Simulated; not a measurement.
Set up this calculation, as the native input.

| Quantity | Value |
| --- | --- |
| Task | single point |
| Functional | PBEsol |
| Potentials or basis | built-in PAW |
| Cutoff | 420 eV (not typed: the program's choice for these potentials) |
| k mesh | 9 × 9 × 9 |
| Occupations | fermi-dirac, width 0.05 eV |
| Spin | no spin polarisation |

Crystal: YbCu2Si2.

```xyz
5
Lattice="-2.0183 2.0183 4.9016 2.0183 -2.0183 4.9016 2.0183 2.0183 -4.9016" Properties=species:S:1:pos:R:3 pbc="T T T"
Yb    0.0000    0.0000    0.0000
Cu    2.0183    0.0000    2.4508
Cu    0.0000    2.0183    2.4508
Si    0.0000    0.0000    3.7327
Si    0.0000    0.0000    6.0705
```

The cell comes from a database or a generator and needn't be the stable form of this composition.

These files were run (other wordings do the same):

input.yaml

```yaml
crystal:
  lattice:
    - [-2.018301, 2.018301, 4.901601]
    - [2.018301, -2.018301, 4.901601]
    - [2.018301, 2.018301, -4.901601]
  atoms:
    - { symbol: Yb, position: [0.0, 0.0, 0.0] }
    - { symbol: Cu, position: [0.25, 0.75, 0.5] }
    - { symbol: Cu, position: [0.75, 0.25, 0.5] }
    - { symbol: Si, position: [0.38076, 0.38076, 0.0] }
    - { symbol: Si, position: [0.61924, 0.61924, 0.0] }
hamiltonian:
  xc: pbesol
  pseudopotentials: { kind: paw }
kpoints:
  mp_grid: { grid: [9, 9, 9] }
scf:
  occupations: { method: fermi_dirac, width: 0.05 }
output:
  forces: true
  stress: true
  eigenvalues: true
```

Potentials or basis: built-in PAW.

The run is started by

```sh
$ dft run input.yaml --threads 2 --pin off --max-ram 5632MiB --backend cpu --events-out ev --progress --plain --runs-dir out
```

It gave:

- Pressure: -5.0 GPa
- Largest force: 0.149 eV/Å
- Band gap on the k mesh: none (metal or under the smearing width)

Caveat: without U or exact exchange the f levels are misplaced, which can close gaps and shift moments and volumes; the PAW data sets come from PBE, with cores solved anew for the run's functional, which leaves a small shift of forces and pressure.

Wall time 4.7 s on 2 threads of Intel(R) Xeon(R) 6975P-C (Granite Rapids), on a shared host, peak memory 0.58 GiB.
